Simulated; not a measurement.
Calculated gradients around a point defect for PbF2 with Sc replacing Pb

Defect: Sc replacing Pb, cell charge +1, 24 atoms; a supercell of PbF2 (fluorite type, Fm-3m) built from a Materials Project structure (computed, not necessarily an observed phase), with all atoms left at the host's positions.

Space group Fm-3m (No. 225); a = 11.8318 Å.

```
site  Wyckoff  site symmetry       x       y       z
  Sc       4a           m-3m  0.0000  0.0000  0.0000
 Pb2      24d           m.mm  0.2500  0.2500  0.0000
 Pb8       4b           m-3m  0.5000  0.5000  0.5000
  F9      32f            .3m  0.3750  0.3750  0.3750
 F12      32f            .3m  0.8750  0.6250  0.6250
```

One atom of each set is listed; the run and its k-mesh use a cell of 24 atoms with edges of 8.37, 8.37, 8.37 Å.

All values are calculated (DFT, PBE, plane waves and PAW, scalar-relativistic, 420 eV cutoff, Γ-centred 3×3×3 k-points, Fermi–Dirac smearing 0.01 eV, cell charge +1), not measured.

C_Q = eQV_zz/h, which is 24.18 MHz for Q = 1 b and V_zz = 10²¹ V/m²; η = (V_xx − V_yy)/V_zz.

Moments used: Q(45Sc) = -220.0 mb. A dash for C_Q marks nuclei without such a moment.

(1) List the sites by distance from the defect with their parameters.

Answers

(1) The run is not spin-polarised.

```tsv
site	atoms alike	distance (Å)	to the next image (Å)	V_zz (10²¹ V/m²)	η	C_Q (MHz)
Sc	1	0.00	8.37	0.00	–	0
F12	8	2.56	6.45	3.85	0.00	–
Pb2	6	4.18	4.18	4.88	0.99	–
F9	8	4.91	4.91	-0.21	0.00	–
Pb8	1	5.92	5.92	0.00	–	–
```

In the pure host every site is cubic and has no gradient, so all of these come from the defect and its images.

The impurity has 8 F at 2.56 Å.

The defect repeats with the cell of 24 atoms, so it feels its images. Pb2, F9 and Pb8 lie about as near to a second image as to the first, so V_zz and η there (zeros too) aren't those beside a lone defect. A uniform background compensates the cell's charge. Spin–orbit coupling is left out, which by the program's warning shifts gradients at and beside Pb by some per cent, and by up to a factor of two. The neighbours have not yet relaxed around the defect (largest force 1.8 eV/Å), and relaxing can change the values around it severalfold. Where η is near 1 the sign of V_zz means little.

The run behind this (24 atoms in its input) needed 21 s (wall time) on one thread of Arm Neoverse V2. Launch command: `dft run input.yaml --threads 1 --pin off --max-ram 3072MiB --backend cpu --events-out ev --progress --plain --runs-dir out`. The machine was shared with other jobs. The program was a development build.
